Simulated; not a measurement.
# AgCSN: checks on the settings of a gradient run

More tests of how the quadrupolar parameters of AgCSN respond to changes of cell, atoms or settings. The cell is a COD entry. Its positions were relaxed in an earlier run. Planned: a check of accuracy; a check of method with width.

Method: DFT, PBE, plane-wave PAW, default files, scalar-relativistic, as far as a step names no other.

1 further run of the same task is left out (it didn't finish).

## (1) The starting structure

Symmetry: C2/c, No. 15, monoclinic system. Conventional cell: a = 8.792 Å, b = 7.998 Å, c = 8.207 Å, α = 90.00°, β = 93.75°, γ = 90.00°. Around Ag (site symmetry 1) lie 1 N at 2.12 Å and 1 S at 2.43 Å. Around C (site symmetry 1) lie 1 N at 1.17 Å. S (site symmetry 1) has 1 C at 1.65 Å as nearest neighbours. N (site symmetry 1) has 1 C at 1.17 Å as nearest neighbours.

Structure file:

```cif
data_structure
_symmetry_space_group_name_H-M 'P 1'
_symmetry_Int_Tables_number 1
_cell_length_a 5.9428
_cell_length_b 5.9428
_cell_length_c 8.2070
_cell_angle_alpha 92.773
_cell_angle_beta 92.773
_cell_angle_gamma 84.585
_cell_volume 287.93
loop_
_atom_site_label
_atom_site_type_symbol
_atom_site_fract_x
_atom_site_fract_y
_atom_site_fract_z
_atom_site_occupancy
Ag1 Ag 0.74539 0.44981 0.09973 1
Ag2 Ag 0.55019 0.25461 0.40027 1
Ag3 Ag 0.25461 0.55019 0.90027 1
Ag4 Ag 0.44981 0.74539 0.59973 1
C1 C 0.74928 0.96553 0.88781 1
C2 C 0.03447 0.25072 0.61219 1
C3 C 0.25072 0.03447 0.11219 1
C4 C 0.96553 0.74928 0.38781 1
S1 S 0.76591 0.70927 0.79955 1
S2 S 0.29073 0.23409 0.70045 1
S3 S 0.23409 0.29073 0.20045 1
S4 S 0.70927 0.76591 0.29955 1
N1 N 0.74205 0.14646 0.95206 1
N2 N 0.85354 0.25795 0.54794 1
N3 N 0.25795 0.85354 0.04794 1
N4 N 0.14646 0.74205 0.45206 1
```

The earlier run gave: gap on the mesh 2.31 eV, largest force 0.007 eV/Å, pressure 1.3 GPa.

Like atoms gathered into sites:

| site | atoms | first shell | V_zz (10²¹ V/m²) | η | C_Q (MHz) |
| --- | --- | --- | --- | --- | --- |
| Ag | 1, 2, 3, 4 | 1 N at 2.12 Å, 1 S at 2.43 Å, angle 170°; also 2 S at 2.98–3.06 Å | -14.71 | 0.36 | – |
| C | 5, 6, 7, 8 | 1 N at 1.17 Å, 1 S at 1.65 Å, angle 179°; also 2 Ag at 3.19–3.29 Å, 1 N at 3.26 Å | -2.51 | 0.07 | – |
| S | 9, 10, 11, 12 | 1 C at 1.65 Å; also 3 Ag at 2.43–3.06 Å | 19.86 | 0.53 | -33.3 (³³S) |
| N | 13, 14, 15, 16 | 1 C at 1.17 Å, 1 Ag at 2.12 Å, angle 172° | -2.99 | 0.46 | -1.48 (¹⁴N) |

V_zz is the principal component of the electric field gradient with the largest magnitude, η = (V_xx − V_yy)/V_zz and C_Q = eQV_zz/h. Nuclear quadrupole moments: year-2017 set (Pyykkö). A dash under C_Q marks elements without a common quadrupolar isotope.

## (2) A check on settings: accuracy = medium

Contents of input.yaml:

```yaml
crystal:
  lattice:
    - [4.396, -3.999, 0.0]
    - [4.396, 3.999, 0.0]
    - [-0.53676, 0.0, 8.18943]
  atoms:
    - { symbol: Ag, position: [0.7453923941, 0.4498077221, 0.0997290165] }
    - { symbol: Ag, position: [0.5501922779, 0.2546076059, 0.4002709835] }
    - { symbol: Ag, position: [0.2546076059, 0.5501922779, 0.9002709835] }
    - { symbol: Ag, position: [0.4498077221, 0.7453923941, 0.5997290165] }
    - { symbol: C, position: [0.7492788782, 0.9655331562, 0.8878060785] }
    - { symbol: C, position: [0.0344668438, 0.2507211218, 0.6121939215] }
    - { symbol: C, position: [0.2507211218, 0.0344668438, 0.1121939215] }
    - { symbol: C, position: [0.9655331562, 0.7492788782, 0.3878060785] }
    - { symbol: S, position: [0.7659106016, 0.7092724474, 0.7995500053] }
    - { symbol: S, position: [0.2907275526, 0.2340893984, 0.7004499947] }
    - { symbol: S, position: [0.2340893984, 0.2907275526, 0.2004499947] }
    - { symbol: S, position: [0.7092724474, 0.7659106016, 0.2995500053] }
    - { symbol: "N", position: [0.7420501486, 0.1464647448, 0.9520615455] }
    - { symbol: "N", position: [0.8535352552, 0.2579498514, 0.5479384545] }
    - { symbol: "N", position: [0.2579498514, 0.8535352552, 0.0479384545] }
    - { symbol: "N", position: [0.1464647448, 0.7420501486, 0.4520615455] }
kpoints:
  mp_grid: { grid: [5, 5, 4] }
scf:
  occupations: { method: fermi_dirac, width: 0.02 }
hamiltonian:
  xc: pbe
  pseudopotentials: { kind: paw }
output:
  forces: true
  stress: true
  populations: true
  efg:
    quadrupole_moments_barn: { S: -0.0694, "N": 0.02044 }
    contact_densities: true
  write_density: true
  write_potential: true
  elf: true
  volumetric_format: npy
accuracy: medium
```

Launch:

```console
$ dft run input.yaml --threads 1 --pin off --max-ram 3072MiB --backend cpu --events-out ev --progress --plain --runs-dir out
```

The log of the run:

```text
Warning: RAYON_NUM_THREADS=1 ignored (pool sized by the plan → 1); use --threads N
Ag: output.efg is read without spin–orbit coupling, which moves field gradients at and beside such atoms by some per cent and up to a factor of two; PAW files take it under magnetization.noncollinear and magnetization.spin_orbit
Engine: dft, x86_64-unknown-linux-gnu
Pseudopotentials: kind: paw
Pseudopotential: Ag, paw, valence charge 19, recommended cutoff 420 eV (normal), Ag.paw
Pseudopotential: C, paw, valence charge 4, recommended cutoff 420 eV (normal), C.paw
Pseudopotential: S, paw, valence charge 6, recommended cutoff 420 eV (normal), S.paw
Pseudopotential: N, paw, valence charge 5, recommended cutoff 420 eV (normal), N.paw
Functional definition: PBE
  parameter kappa = 0.804
  parameter beta = 0.06672455060314922
  exchange = pbe_x(kappa = kappa, mu = beta*pi^2/3)
  correlation = pbe_c(beta = beta)
Crystal: 16 atoms, lattice volume = 287.934 Å³
Basis set: ecut = 420 eV, 5629 PW (Γ), exchange–correlation on 80×80×120 points (8 copies of the dense FFT grid, shifted against one another)
Bands: 84, of which v1, the nominal top of the filled ones, is band 68 counted from 1 (67 counted from 0)
Symmetry: 4 space group operations
Space group: C2/c (ITA 15), of the structure as read, at distance tolerance 6.6e-5 Å
k-points: 33 of 100
Non-local potential: Ag, projectors of the file, l = 0: 3, l = 1: 2, l = 2: 2, l = 3: 1
Non-local potential: C, projectors of the file, l = 0: 2, l = 1: 2, l = 2: 1
Non-local potential: S, projectors of the file, l = 0: 2, l = 1: 2, l = 2: 2
Non-local potential: N, projectors of the file, l = 0: 2, l = 1: 2, l = 2: 1
PAW form: soft (Blöchl's): semilocal exchange-correlation on the pseudo side does not see the compensation charge
PAW one-centre angular grid: Ag, 590 points (default); XC on 64 Gauss nodes
PAW one-centre angular grid: C, 110 points (default); XC on 64 Gauss nodes
PAW one-centre angular grid: S, 110 points (default); XC on 64 Gauss nodes
PAW one-centre angular grid: N, 110 points (default); XC on 64 Gauss nodes
Initial density: superposition of atomic densities (neutral atoms: chi_scale 0, normalization atom), corrected by the library's trained network
Initial wavefunctions: pseudopotential atomic-orbital guess
Functional: x = pbe(κ = 0.804, μ = 0.2195149727645171), c = pbe(β = 0.06672455060314922)
SCF iter   1: F=—  HF=-36506.043784 eV  |F-HF|=—  |Δ(HF+E_count)|=         —  Δρ=1.85e-3  dr2=7.78e-3  ethr=1.77e-3  ⟨swp⟩=6.0  Hψ=11217  notcnv=0  defer=3
preconditioner: auto → Resta (q_TF=auto, 2.408 Å⁻¹)  ε∞=5.9  [insulator: Δε(μ)=2.310 eV  Ē_g=10.094 eV  σ=0.020 eV  W_gap=1.00  n_scr=66 (ndim 8)  ℏωp=22.3 eV  f_vac=0.068  D(μ)=0.00/eV (n_scr^D=0)  ε∞_Penn≈5.9]
SCF iter   2: F=—  HF=-36506.048700 eV  |F-HF|=—  |Δ(HF+E_count)|=   4.92e-3  Δρ=8.86e-4  dr2=1.29e-3  ethr=5.72e-6  ⟨swp⟩=2.0  Hψ=5126  notcnv=0  defer=311
SCF iter   3: F=—  HF=-36506.051964 eV  |F-HF|=—  |Δ(HF+E_count)|=   3.26e-3  Δρ=4.51e-4  dr2=4.16e-4  ethr=9.50e-7  ⟨swp⟩=2.0  Hψ=3738  notcnv=0  defer=311
SCF iter   4: F=—  HF=-36506.053073 eV  |F-HF|=—  |Δ(HF+E_count)|=   1.11e-3  Δρ=1.86e-4  dr2=1.12e-4  ethr=3.06e-7  ⟨swp⟩=2.0  Hψ=4170  notcnv=0  defer=311
SCF iter   5: F=—  HF=-36506.053059 eV  |F-HF|=—  |Δ(HF+E_count)|=   1.40e-5  Δρ=5.30e-5  dr2=1.17e-5  ethr=8.21e-8  ⟨swp⟩=2.0  Hψ=4163  notcnv=0  defer=311
SCF iter   6: F=—  HF=-36506.052814 eV  |F-HF|=—  |Δ(HF+E_count)|=   2.45e-4  Δρ=1.67e-5  dr2=1.48e-6  ethr=8.59e-9  ⟨swp⟩=2.0  Hψ=3906  notcnv=0  defer=311
SCF iter   7: F=—  HF=-36506.052815 eV  |F-HF|=—  |Δ(HF+E_count)|=   4.43e-7  Δρ=7.54e-6  dr2=1.94e-7  ethr=1.09e-9  ⟨swp⟩=2.0  Hψ=3942  notcnv=0  defer=311
SCF iter   8: F=-36506.052815 eV  HF=-36506.052815 eV  |F-HF|=1.43e-8  |Δ(HF+E_count)|=   1.09e-7  Δρ=2.30e-6  dr2=2.22e-8  ethr=7.35e-11  ⟨swp⟩=13.5  Hψ=19395  notcnv=0
SCF 1 converged in 8 iterations: F = -36506.052815 eV  dr2 = 2.22e-8
SCF converged after 8 iterations
Free energy (F): -36506.052815 eV
Harris-Foulkes:  -36506.052815 eV  (|F-HF|=1.43e-8)
Internal energy: -36506.052815 eV  (E = F + TS)
E sigma→0 (E₀):  -36506.052815 eV
Fermi energy:    6.809678 eV
--- Per-component energies (eV) ---
  E_band       = -1847.047830
  E_kinetic    = 3400.149453
  E_local      = -16778.232384  (includes V_loc(G=0)·N_el)
  E_nonlocal   = 743.101319
  E_hartree    = 7187.550701
  E_xc         = -1542.107991
  E_vxc        = -1807.100229  (∫ρ·V_xc dr)
  E_paw        = -18923.080675  (= ΣΔE_a)
  E_vpaw       = -1780.062854  (= ΣTr[D̂ρ^β])
  E_aug_tail   = 0.001697  (compensation charges beyond the density's cutoff)
  E_ewald      = -10593.434934
  E_smearing   = -0.000000  (= −TS)
  E_closure    = -0.000000  (closes the sum)
  Σ components = -36506.052815   (vs F -36506.052815, Δ=0.00e0)
--- Forces (eV/Å), atoms counted from 1 ---
  atom   1  Ag     0.00040123    -0.00170418     0.00201486
  atom   2  Ag    -0.00040123    -0.00170418    -0.00201486
  atom   3  Ag    -0.00040123     0.00170418    -0.00201486
  atom   4  Ag     0.00040123     0.00170418     0.00201486
  atom   5  C      0.00174411     0.00379962    -0.00138589
  atom   6  C     -0.00174411     0.00379962     0.00138589
  atom   7  C     -0.00174411    -0.00379962     0.00138589
  atom   8  C      0.00174411    -0.00379962    -0.00138589
  atom   9  S     -0.00443596    -0.00547129    -0.00182901
  atom  10  S      0.00443596    -0.00547129     0.00182901
  atom  11  S      0.00443596     0.00547129     0.00182901
  atom  12  S     -0.00443596     0.00547129    -0.00182901
  atom  13  N      0.00317296     0.00551125     0.00079940
  atom  14  N     -0.00317296     0.00551125    -0.00079940
  atom  15  N     -0.00317296    -0.00551125    -0.00079940
  atom  16  N      0.00317296    -0.00551125     0.00079940
  max |Σ_I F_I| component: 1.73e-18 eV/Å
--- Stress (GPa, compression-positive) ---
        1.308806       0.000000      -0.193745
        0.000000       1.599117       0.000000
       -0.193745       0.000000       1.103911
  P = ⅓ Tr σ = 1.3373 GPa (13.373 kbar)
--- PAW observables at the nuclei: V_zz in 10²¹ V/m², potentials from the cell's mean, atoms counted from 1 ---
  atom   1  Ag V_zz =   -14.707979   η = 0.3552   by run symmetry: allowed
            electrostatic potential = -7471.911480 V   contact ρ = 948382.146440 e/Å³
  atom   2  Ag V_zz =   -14.707979   η = 0.3552   by run symmetry: allowed
            electrostatic potential = -7471.911480 V   contact ρ = 948382.146440 e/Å³
  atom   3  Ag V_zz =   -14.707979   η = 0.3552   by run symmetry: allowed
            electrostatic potential = -7471.911480 V   contact ρ = 948382.146440 e/Å³
  atom   4  Ag V_zz =   -14.707979   η = 0.3552   by run symmetry: allowed
            electrostatic potential = -7471.911480 V   contact ρ = 948382.146440 e/Å³
  atom   5  C  V_zz =    -2.511771   η = 0.0711   by run symmetry: allowed
            electrostatic potential = -411.926399 V   contact ρ = 869.192263 e/Å³
  atom   6  C  V_zz =    -2.511771   η = 0.0711   by run symmetry: allowed
            electrostatic potential = -411.926399 V   contact ρ = 869.192263 e/Å³
  atom   7  C  V_zz =    -2.511771   η = 0.0711   by run symmetry: allowed
            electrostatic potential = -411.926399 V   contact ρ = 869.192263 e/Å³
  atom   8  C  V_zz =    -2.511771   η = 0.0711   by run symmetry: allowed
            electrostatic potential = -411.926399 V   contact ρ = 869.192263 e/Å³
  atom   9  S  V_zz =   +19.861504   η = 0.5278   by run symmetry: allowed   C_q = -33.3293 MHz
            electrostatic potential = -1630.820410 V   contact ρ = 19768.699165 e/Å³
  atom  10  S  V_zz =   +19.861504   η = 0.5278   by run symmetry: allowed   C_q = -33.3293 MHz
            electrostatic potential = -1630.820410 V   contact ρ = 19768.699165 e/Å³
  atom  11  S  V_zz =   +19.861504   η = 0.5278   by run symmetry: allowed   C_q = -33.3293 MHz
            electrostatic potential = -1630.820410 V   contact ρ = 19768.699165 e/Å³
  atom  12  S  V_zz =   +19.861504   η = 0.5278   by run symmetry: allowed   C_q = -33.3293 MHz
            electrostatic potential = -1630.820410 V   contact ρ = 19768.699165 e/Å³
  atom  13  N  V_zz =    -2.994455   η = 0.4561   by run symmetry: allowed   C_q = -1.4800 MHz
            electrostatic potential = -511.998001 V   contact ρ = 1416.070175 e/Å³
  atom  14  N  V_zz =    -2.994455   η = 0.4561   by run symmetry: allowed   C_q = -1.4800 MHz
            electrostatic potential = -511.998001 V   contact ρ = 1416.070175 e/Å³
  atom  15  N  V_zz =    -2.994455   η = 0.4561   by run symmetry: allowed   C_q = -1.4800 MHz
            electrostatic potential = -511.998001 V   contact ρ = 1416.070175 e/Å³
  atom  16  N  V_zz =    -2.994455   η = 0.4561   by run symmetry: allowed   C_q = -1.4800 MHz
            electrostatic potential = -511.998001 V   contact ρ = 1416.070175 e/Å³
--- Band table (eV; the first three rows and the last of 33) ---
  k-point 0: bands = ["-85.0257", "-85.0253", "-85.0248", "-85.0243", "-48.5935", "-48.5929", "-48.5928", "-48.5922", "-48.5231", "-48.5209", "-48.5161", "-48.5129", "-48.4957", "-48.4934", "-48.4804", "-48.4791", "-12.4867", "-12.3675", "-12.2875", "-12.2247", "-8.8033", "-8.7524", "-8.7464", "-8.6794", "-2.2744", "-2.1290", "-1.7622", "-1.6657", "-0.9519", "-0.7926", "-0.2461", "-0.1060", "0.2155", "0.3663", "0.4559", "0.7388", "0.8092", "0.8895", "1.3201", "1.5988", "1.8996", "1.9138", "1.9290", "1.9932", "2.0189", "2.1427", "2.3420", "2.4553", "2.5382", "2.6226", "2.6929", "2.7246", "2.7923", "2.8572", "2.9233", "2.9722", "2.9927", "3.0962", "3.2036", "3.3797", "3.5865", "4.0376", "4.3084", "4.3941", "4.6672", "4.7120", "4.7285", "5.1682", "7.9569", "8.3493", "8.3767", "9.3824", "9.4583", "9.5576", "9.6546", "9.9347", "9.9651", "10.3695", "10.4420", "10.7819", "11.0381", "11.3170", "11.3715", "11.5688"]
  k-point 1: bands = ["-85.0257", "-85.0254", "-85.0247", "-85.0244", "-48.5935", "-48.5931", "-48.5926", "-48.5923", "-48.5229", "-48.5213", "-48.5155", "-48.5133", "-48.4953", "-48.4938", "-48.4802", "-48.4792", "-12.4734", "-12.3936", "-12.2697", "-12.2298", "-8.7990", "-8.7701", "-8.7265", "-8.6862", "-2.2290", "-2.0755", "-1.9035", "-1.7424", "-0.8059", "-0.6599", "-0.3251", "-0.2023", "0.2164", "0.3988", "0.5579", "0.6589", "0.8380", "0.9429", "1.2490", "1.4177", "1.7868", "1.9311", "1.9488", "2.0554", "2.1112", "2.1909", "2.3554", "2.4308", "2.5974", "2.6351", "2.6994", "2.7334", "2.7545", "2.8735", "2.8951", "2.9449", "2.9593", "3.0550", "3.3278", "3.4042", "3.5450", "4.1497", "4.2369", "4.3983", "4.6265", "4.6741", "4.7737", "5.0039", "8.0522", "8.2801", "8.4234", "9.1912", "9.6787", "9.6813", "9.8433", "10.0130", "10.1121", "10.3561", "10.3742", "10.7442", "10.8704", "11.3042", "11.4457", "11.7636"]
  k-point 2: bands = ["-85.0256", "-85.0256", "-85.0245", "-85.0245", "-48.5933", "-48.5933", "-48.5924", "-48.5924", "-48.5222", "-48.5222", "-48.5143", "-48.5143", "-48.4946", "-48.4946", "-48.4797", "-48.4797", "-12.4381", "-12.4381", "-12.2452", "-12.2452", "-8.7871", "-8.7871", "-8.7038", "-8.7038", "-2.0976", "-2.0976", "-1.9280", "-1.9280", "-0.5039", "-0.5039", "-0.4491", "-0.4491", "0.3096", "0.3096", "0.6496", "0.6496", "0.9593", "0.9593", "1.1701", "1.1701", "1.8374", "1.8374", "1.9878", "1.9878", "2.2765", "2.2765", "2.3578", "2.3578", "2.6137", "2.6137", "2.7572", "2.7572", "2.8258", "2.8258", "2.9035", "2.9035", "2.9679", "2.9679", "3.3198", "3.3198", "3.9125", "3.9125", "4.3644", "4.3644", "4.5784", "4.5784", "4.8482", "4.8482", "8.1534", "8.1534", "8.7372", "8.7372", "9.9545", "9.9545", "10.0565", "10.0565", "10.1963", "10.1963", "10.5580", "10.5580", "11.0410", "11.0410", "11.6198", "11.6198"]
  k-point 32: bands = ["-85.0256", "-85.0256", "-85.0245", "-85.0245", "-48.5933", "-48.5933", "-48.5924", "-48.5924", "-48.5211", "-48.5211", "-48.5156", "-48.5156", "-48.4944", "-48.4944", "-48.4797", "-48.4797", "-12.3738", "-12.3738", "-12.2985", "-12.2985", "-8.7837", "-8.7837", "-8.7499", "-8.7499", "-1.8858", "-1.8858", "-1.7950", "-1.7950", "-0.7169", "-0.7169", "-0.5448", "-0.5448", "0.3882", "0.3882", "0.5281", "0.5281", "0.8695", "0.8695", "1.2870", "1.2870", "1.9137", "1.9137", "2.0385", "2.0385", "2.2098", "2.2098", "2.3017", "2.3017", "2.5423", "2.5423", "2.6573", "2.6573", "2.7793", "2.7793", "2.8536", "2.8536", "3.0340", "3.0340", "3.2024", "3.2024", "3.5008", "3.5008", "4.5188", "4.5188", "4.6749", "4.6749", "5.3605", "5.3605", "8.7182", "8.7182", "9.0856", "9.0856", "9.5727", "9.5727", "9.7944", "9.7944", "10.3852", "10.3852", "10.5417", "10.5417", "11.2198", "11.2198", "11.6618", "11.6618"]
--- Löwdin populations: 16 sites ---
  site symbol       q [e]
     0     Ag     18.4331
     1     Ag     18.4331
     2     Ag     18.4331
     3     Ag     18.4331
     4      C      3.9403
     5      C      3.9403
     6      C      3.9403
     7      C      3.9403
     8      S      6.0790
     9      S      6.0790
    10      S      6.0790
    11      S      6.0790
    12      N      5.3219
    13      N      5.3219
    14      N      5.3219
    15      N      5.3219
  spilling = 0.006637 (of n_electrons = 136.000000)
```

Run time: 1.9 min. Hardware: 1 thread of Intel Xeon at 2.50GHz (Skylake/Cascade Lake), shared host; peak memory 0.91 GiB.

State: gap on the mesh 2.31 eV, largest force 0.007 eV/Å, pressure 1.3 GPa.

What changed since step 1 (V_zz in 10²¹ V/m²):

| site | atoms | V_zz, PBE relaxed | V_zz, accuracy medium | η, PBE relaxed | η, accuracy medium |
| --- | --- | --- | --- | --- | --- |
| Ag | 1, 2, 3, … | -14.71 | -14.71 | 0.36 | 0.36 |
| C | 5, 6, 7, … | -2.51 | -2.51 | 0.07 | 0.07 |
| S | 9, 10, 11, … | 19.86 | 19.86 | 0.53 | 0.53 |
| N | 13, 14, 15, … | -2.99 | -2.99 | 0.46 | 0.46 |

The sizes of the gradients above 0.15 moved by less than 0.1 % at any site. The free energy stayed within 0.1 meV/atom.

The maps below are laid out on this run's own conventional cell (a, b, c = 8.792, 7.998, 8.207 Å).

Density in a lattice plane of the grid's cell (edges 8.79 and 8.00 Å, at 0.100 of the third edge), which holds Ag and C.

Ten even steps from ' ' (0.01 e/Å³) to '@' (16.93 e/Å³):
```
                            ....                
    ....                  --%%##::              
  ......                  ==@@%%--              
  ....                    ..--::                
                                                
                                                
                                                
                                                
                                                
    ....                                        
  --%%##::                  ....                
  ==@@%%--                ......                
  ..--::                  ....                  
                                                
                                                
                                                
                                                
                                                
```
Columns run along the first of these edges and rows up along the second, over one cell in 24 and 18 even steps from the bottom left corner. Atoms in the plane (fractional): Ag at (0.10, 0.35), Ag at (0.60, 0.85), C at (0.14, 0.89), C at (0.64, 0.39).

ELF in the same plane.

Ten even steps from '0' (0.01) to '9' (0.89):
```
467579777301245431110001
788227742001367752100014
888877410001368863100027
977885100011146542100028
898741000133112211000015
354200000133210013542001
000000000011000147996200
000011100000001357999510
122111110000025787799610
245431110001467579777301
367752100014788227742001
368863100027888877410001
146542100028977885100011
112211000015898741000133
210013542001354200000133
000147996200000000000011
001357999510000011100000
025787799610122111110000
```
Columns run along the first of these edges and rows up along the second, over one cell in 24 and 18 even steps from the bottom left corner. Atoms in the plane (fractional): Ag at (0.10, 0.35), Ag at (0.60, 0.85), C at (0.14, 0.89), C at (0.64, 0.39).

Both are smooth fields of the valence electrons: close to the nuclei they are not physical.

Outside the cores ELF peaks at 0.94 beside S, off the lines to its neighbours, 0.8 Å from S; 0.90 in the shell around N, 0.6 Å from N; 0.89 on the C–S line, 0.6 Å from C.

(Continued in part 2 of 2.)
